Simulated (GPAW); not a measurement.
# Pd (Fm-3m) in GPAW: equation of state with r2SCAN

Aim: the equation of state of Pd with r2SCAN.

All numbers are computed with GPAW 26.7.0; they aren't measurements. Logs are shortened: lines on timing, memory, paths and dates and some standing lists are left out, and cuts for length are marked. The log counts tension as positive stress, the text compression.

### Step 1. The structure

The structure is cubic, space group Fm-3m (No. 225). Conventional cell: a = 3.893 Å, b = 3.893 Å, c = 3.893 Å, α = 90.00°, β = 90.00°, γ = 90.00°. Pd (site symmetry m-3m) is surrounded by 12 Pd at 2.75 Å.

### Step 2. Equation of state, r2SCAN

The input, run.py:

```python
from ase import Atoms
from ase.eos import EquationOfState
from ase.io import Trajectory
from ase.units import GPa
from gpaw import GPAW, PW

atoms = Atoms(['Pd'],
              cell=[[0.0, 1.9465, 1.9465],
                    [1.9465, 0.0, 1.9465],
                    [1.9465, 1.9465, 0.0]],
              scaled_positions=[[0.0, 0.0, 0.0]],
              pbc=True)

traj = Trajectory('eos.traj', 'w')
volumes, energies = [], []
for x in [0.94, 0.96, 0.98, 1.0, 1.02, 1.04, 1.06]:
    a = atoms.copy()
    a.set_cell(atoms.cell * x**(1 / 3), scale_atoms=True)
    calc = GPAW(mode=PW(600),
                xc='MGGA_X_R2SCAN+MGGA_C_R2SCAN',
                kpts={'size': (12, 12, 12), 'gamma': True},
                occupations={'name': 'fermi-dirac', 'width': 0.05},
                nbands=17,
                convergence={'density': 1e-05, 'energy': 1e-05},
                maxiter=150,
                txt=f'eos-{x:.2f}.txt')
    a.calc = calc
    energies.append(a.get_potential_energy(force_consistent=True))
    volumes.append(a.get_volume())
    p = -a.get_stress()[:3].mean() / GPa
    calc.write(f'eos-{x:.2f}.gpw')
    traj.write(a)
    print(f'{x:.2f} {volumes[-1]:10.4f} A^3 {energies[-1]:14.6f} eV {p:9.3f} GPa', flush=True)

v0, e0, B = EquationOfState(volumes, energies, eos='birchmurnaghan').fit()
print(f'V0 = {v0:.4f} A^3, E0 = {e0:.6f} eV, B0 = {B / GPa:.2f} GPa')
```

Potentials or basis: GPAW PAW data sets (gpaw-data 1.2.1), pw.

On the command line:

```console
> OMP_NUM_THREADS=1 python run.py
```

The program printed:

```text
__  _  _
 | _ |_)|_||  |
 |__||  | ||/\| - 26.7.0

Input parameters:
  mode=PW(ecut=600.0),
  convergence={'density': 1e-05, 'energy': 1e-05},
  kpts=MonkhorstPack(size=(12, 12, 12), gamma=True),
  maxiter=150,
  nbands=17,
  occupations=Occupations(name='fermi-dirac', width=0.05),
  xc=XC(name='MGGA_X_R2SCAN+MGGA_C_R2SCAN')

Diagonalizing LCAO Hamiltonian
Converting LCAO to pw mode

       Pd

Atoms  # Å, Bohr magnetons
|   | symbol |        x |        y |        z |    initial magnetic moments |
|---|--------|----------|----------|----------|-----------------------------|
| 0 |     Pd | 0.000000 | 0.000000 | 0.000000 | ( 0.0000,  0.0000,  0.0000) |

Unit cell  # Å
| periodic |        x |        y |        z |  lengths |    angles |
|----------|----------|----------|----------|----------|-----------|
|      yes | 0.000000 | 1.906764 | 1.906764 | 2.696572 | 60.000000 |
|      yes | 1.906764 | 0.000000 | 1.906764 | 2.696572 | 60.000000 |
|      yes | 1.906764 | 1.906764 | 0.000000 | 2.696572 | 60.000000 |

Number of symmetries: 48
Symmetry operations  # r_c * U_cc + t_c -> r_c
|    | kind |            matrix            |
|----|------|------------------------------|
|  0 |  σ   |  1, 0, 0,  1, 0,-1,  1,-1, 0 |
|  1 |  C2  |  1, 0, 0,  1,-1, 0,  1, 0,-1 |
|  2 |  E   |  1, 0, 0,  0, 1, 0,  0, 0, 1 |
|  3 |  σ   |  1, 0, 0,  0, 0, 1,  0, 1, 0 |
|  4 |  C4  |  1, 0,-1,  1, 0, 0,  1,-1, 0 |
|  5 |  S6  |  1, 0,-1,  1,-1, 0,  1, 0, 0 |
|  6 |  σ   |  1, 0,-1,  0, 1,-1,  0, 0,-1 |
|  7 |  C3  |  1, 0,-1,  0, 0,-1,  0, 1,-1 |
|  8 |  S6  |  1,-1, 0,  1, 0, 0,  1, 0,-1 |
|  9 |  C4  |  1,-1, 0,  1, 0,-1,  1, 0, 0 |
| 10 |  C3  |  1,-1, 0,  0,-1, 1,  0,-1, 0 |
| 11 |  σ   |  1,-1, 0,  0,-1, 0,  0,-1, 1 |
| 12 |  σ   |  0, 1, 0,  1, 0, 0,  0, 0, 1 |
| 13 |  C4  |  0, 1, 0,  0, 1,-1, -1, 1, 0 |
| 14 |  C3  |  0, 1, 0,  0, 0, 1,  1, 0, 0 |
| 15 |  S6  |  0, 1, 0, -1, 1, 0,  0, 1,-1 |
| 16 |  C2  |  0, 1,-1,  1, 0,-1,  0, 0,-1 |
| 17 |  σ   |  0, 1,-1,  0, 1, 0, -1, 1, 0 |
| 18 |  S4  |  0, 1,-1,  0, 0,-1,  1, 0,-1 |
| 19 |  C4  |  0, 1,-1, -1, 1, 0,  0, 1, 0 |
| 20 |  C3  |  0, 0, 1,  1, 0, 0,  0, 1, 0 |
| 21 |  σ   |  0, 0, 1,  0, 1, 0,  1, 0, 0 |
| 22 |  S6  |  0, 0, 1,  0,-1, 1, -1, 0, 1 |
| 23 |  C4  |  0, 0, 1, -1, 0, 1,  0,-1, 1 |
| 24 |  S4  |  0, 0,-1,  1, 0,-1,  0, 1,-1 |
| 25 |  C3  |  0, 0,-1,  0, 1,-1,  1, 0,-1 |
| 26 |  C2  |  0, 0,-1,  0,-1, 0, -1, 0, 0 |
| 27 |  S6  |  0, 0,-1, -1, 0, 0,  0,-1, 0 |
| 28 |  S4  |  0,-1, 1,  1,-1, 0,  0,-1, 0 |
| 29 |  C4  |  0,-1, 1,  0, 0, 1, -1, 0, 1 |
| 30 |  C2  |  0,-1, 1,  0,-1, 0,  1,-1, 0 |
| 31 |  σ   |  0,-1, 1, -1, 0, 1,  0, 0, 1 |
| 32 |  C3  |  0,-1, 0,  1,-1, 0,  0,-1, 1 |
| 33 |  S6  |  0,-1, 0,  0, 0,-1, -1, 0, 0 |
| 34 |  S4  |  0,-1, 0,  0,-1, 1,  1,-1, 0 |
| 35 |  C2  |  0,-1, 0, -1, 0, 0,  0, 0,-1 |
| 36 |  C2  | -1, 1, 0,  0, 1, 0,  0, 1,-1 |
| 37 |  S6  | -1, 1, 0,  0, 1,-1,  0, 1, 0 |
| 38 |  S4  | -1, 1, 0, -1, 0, 1, -1, 0, 0 |
| 39 |  C3  | -1, 1, 0, -1, 0, 0, -1, 0, 1 |
| 40 |  S6  | -1, 0, 1,  0, 0, 1,  0,-1, 1 |
| 41 |  C2  | -1, 0, 1,  0,-1, 1,  0, 0, 1 |
| 42 |  C3  | -1, 0, 1, -1, 1, 0, -1, 0, 0 |
| 43 |  S4  | -1, 0, 1, -1, 0, 0, -1, 1, 0 |
| 44 |  C2  | -1, 0, 0,  0, 0,-1,  0,-1, 0 |
| 45 |  i   | -1, 0, 0,  0,-1, 0,  0, 0,-1 |
| 46 |  σ   | -1, 0, 0, -1, 1, 0, -1, 0, 1 |
| 47 |  C2  | -1, 0, 0, -1, 0, 1, -1, 1, 0 |

BZ-sampling:
  Number of BZ points: 1728
  Number of IBZ points: 72

  Monkhorst-Pack size: [12, 12, 12]
  Monkhorst-Pack shift: [0.041666666666666664, 0.041666666666666664, 0.041666666666666664]

K-points  # in reciprocal-cell coordinates
|     |                                coordinates |     weight |
|-----|--------------------------------------------|------------|
|   0 | ( -0.00000000,  -0.00000000,  -0.00000000) | 0.00057870 |
|   1 | (  0.08333333,   0.08333333,  -0.00000000) | 0.00347222 |
|   2 | (  0.08333333,   0.08333333,   0.08333333) | 0.00462963 |
|   3 | (  0.16666667,   0.08333333,   0.08333333) | 0.00694444 |
|   4 | (  0.16666667,   0.16666667,  -0.00000000) | 0.00347222 |
|   5 | (  0.16666667,   0.16666667,   0.08333333) | 0.01388889 |
|   6 | (  0.16666667,   0.16666667,   0.16666667) | 0.00462963 |
|   7 | (  0.25000000,   0.16666667,   0.08333333) | 0.01388889 |
|   8 | (  0.25000000,   0.16666667,   0.16666667) | 0.01388889 |
|   9 | (  0.25000000,   0.25000000,  -0.00000000) | 0.00347222 |
| ... |                                            |            |
|  71 | (  0.50000000,   0.50000000,   0.50000000) | 0.00231481 |

Plane wave coefficients: 477
Cutoff: 600.0 eV

Spin-components: 1 (collinear spins)
Bands:           17
Projectors:      6
Spin-degeneracy: 2
Datatype:        complex128

Parallelization:
  kpt:    1
  domain: 1
  band:   1

Density:
  Valence electrons: 16.0
  Components: 1
  Grid points: [16 16 16]
  Charge: 0.0  # |e|

Potential:
  Grid points: [16 16 16]

species:
  Pd:
    name:    Palladium
    Z:       46.0
    valence: 16
    core:    30
    charge:  0.0  # [|e|]
    compensation charges:
      type: gauss
      rc: 0.38  # [Å]
      lmax: 2
    cutoffs:
      filter: 2.38  # [Å]
      core: 2.28  # [Å]
    projectors
    | kind |    occ | energy [eV] | rcut [Å] |
    |------|--------|-------------|----------|
    |   5s |  0.000 |      -3.315 |    1.228 |
    |   4p |  6.000 |     -51.209 |    1.360 |
    |   5p |  0.000 |      -0.314 |    1.360 |
    |   4d | 10.000 |      -4.047 |    1.228 |
    |    s |        |      23.896 |    1.228 |
    |    d |        |      23.165 |    1.228 |

    Using partial waves for Pd as LCAO basis

Reference energy: -137227.490718  # eV

eigensolver:
  PPCG
  Converge bands: occupied
  niter=2

density mixing:
  MSR1-Mixer
  Pratt-step length: 0.05
  Maximum mixing coefficient: 0.75
  Old densities: 10
  SVD Regularization: 0.005
  Good broyden scale: 1.0
  Trust region scale: 1.0
  Backstep threshold: 4.0
  History deletion threshold: 6.0
  Fourier metric: weight=20.0, sigma=0.015

occupation numbers:
  Fermi-Dirac:
    width: 0.0500  # eV

poisson solver:
  ecut: 4800.0  # eV

xc functional:
  name: MGGA_X_R2SCAN+MGGA_C_R2SCAN with 2 nearest neighbor stencil

convergence criteria:
- Maximum integral of absolute [dens]ity change: 1e-05 electrons / valence electron
- Maximum [total energy] change in last 3 cyles: 1e-05 eV / valence electron
- Maximum integral of absolute [eigenst]ate change: 4e-08 eV^2 / valence electron
maximum number of iterations: 150

SCF iterations
|iter     | |      energy | eigst |  dens |
|---------|-|-------------|-------|-------|
|iter:   1| |  -21.459846 | -0.01 |       |
|iter:   2| |  -17.274557 | -1.38 | -0.99 |
|iter:   3| |  -17.023923 | -2.34 | -1.15 |
|iter:   4| |  -16.886439 | -2.07 | -1.33 |
|iter:   5| |  -16.891202 | -2.70 | -1.82 |
|iter:   6| |  -16.895704 | -2.74 | -2.21 |
|iter:   7| |  -16.895119 | -5.03 | -2.63 |
|iter:   8| |  -16.895083 | -5.75 | -3.20 |
|iter:   9| |  -16.895080c| -6.17 | -3.64 |
|iter:  10| |  -16.895080c| -7.76c| -4.72 |
|iter:  11| |  -16.895080c| -8.33c| -5.04c|

Converged in 11 steps
Energy contributions relative to reference atoms: (reference = -137227.490718)

Energy contributions:
  Kinetic:           6.972066
  Coulomb:          -9.870382
  Zero:             -0.199694
  External:          0.000000
  Xc:              -13.788533
  Entropy:          -0.017076
  Spinorbit:         0.000000
  ----------------------------
  Free energy:     -16.903618
  Extrapolated:    -16.895080

dipole moment: (-11.280162, -11.280162, -11.280162)  # |e|*Ang

Fermi level: 10.319
Eigenvalues  # (at kpt = [-0.000, -0.000, -0.000])
| band index |      eig [eV] | occ [0-2] |
|------------|---------------|-----------|
|          0 |       -40.924 |     2.000 |
|          1 |       -40.924 |     2.000 |
|          2 |       -40.924 |     2.000 |
|          3 |         2.706 |     2.000 |
|          4 |         7.113 |     2.000 |
|          5 |         7.113 |     2.000 |
|          6 |         7.113 |     2.000 |
|          7 |         8.895 |     2.000 |
|          8 |         8.895 |     2.000 |
|          9 |        28.788 |     0.000 |
|         10 |        30.002 |     0.000 |
|         11 |        34.395 |     0.000 |
|         12 |        34.395 |     0.000 |
|         13 |        34.395 |     0.000 |
|         14 |        39.459 |     0.000 |
|         15 |        43.159 |     0.000 |
|         16 |        43.159 |     0.000 |

No gap
No difference between direct/indirect transitions

Stress tensor  # eV/Ang^3
|         x |         y |         z |
|-----------|-----------|-----------|
| -0.118951 |  0.000000 |  0.000000 |
|  0.000000 | -0.118951 |  0.000000 |
|  0.000000 |  0.000000 | -0.118951 |

# Writing to eos-0.94.gpw (mode='')
```

eos-0.96.txt:

```text
SCF iterations
|iter     | |      energy | eigst |  dens |
|---------|-|-------------|-------|-------|
|iter:   1| |  -21.533222 | +0.00 |       |
|iter:   2| |  -17.307631 | -1.36 | -0.99 |
|iter:   3| |  -17.052858 | -2.32 | -1.14 |
|iter:   4| |  -16.915121 | -2.06 | -1.33 |
|iter:   5| |  -16.920478 | -2.70 | -1.81 |
[... 33 lines left out ...]
|          4 |         6.853 |     2.000 |
|          5 |         6.853 |     2.000 |
[... 9 lines left out ...]
|         15 |        42.346 |     0.000 |
|         16 |        42.346 |     0.000 |

No gap
No difference between direct/indirect transitions

Stress tensor  # eV/Ang^3
|         x |         y |         z |
|-----------|-----------|-----------|
| -0.083153 |  0.000000 |  0.000000 |
|  0.000000 | -0.083153 |  0.000000 |
|  0.000000 |  0.000000 | -0.083153 |

# Writing to eos-0.96.gpw (mode='')
```

It took 3.9 min on 1 thread of Arm Neoverse V1, shared host; peak memory 0.55 GiB.

What came out:

```yaml
Equilibrium_volume: "15.04 Å³/atom (rough: see the caveat)"
Bulk_modulus: 185 GPa (rough)
```

Energy against volume, from the lowest point:
```
volume (Å³/atom)  energy (meV/atom)
          13.865              64.14
          14.160              34.42
          14.455              14.60
          14.750               3.48
          15.045               0.00
          15.340               3.22
          15.635              12.31
```

Caveat: the PAW data sets were made with another functional, which shifts forces and pressure a little.

### Step 3. The reference run

An earlier run on the cell as given: functional PBEsol; potentials or basis PAW data sets generated in the run's folder for this functional; cutoff 600 eV; basis pw; k mesh 12 × 12 × 12; occupations fermi-dirac, width 0.05 eV; no spin polarisation.

* Pressure: -2.5 GPa
* Band gap on the k mesh: none (metal or under the smearing width)
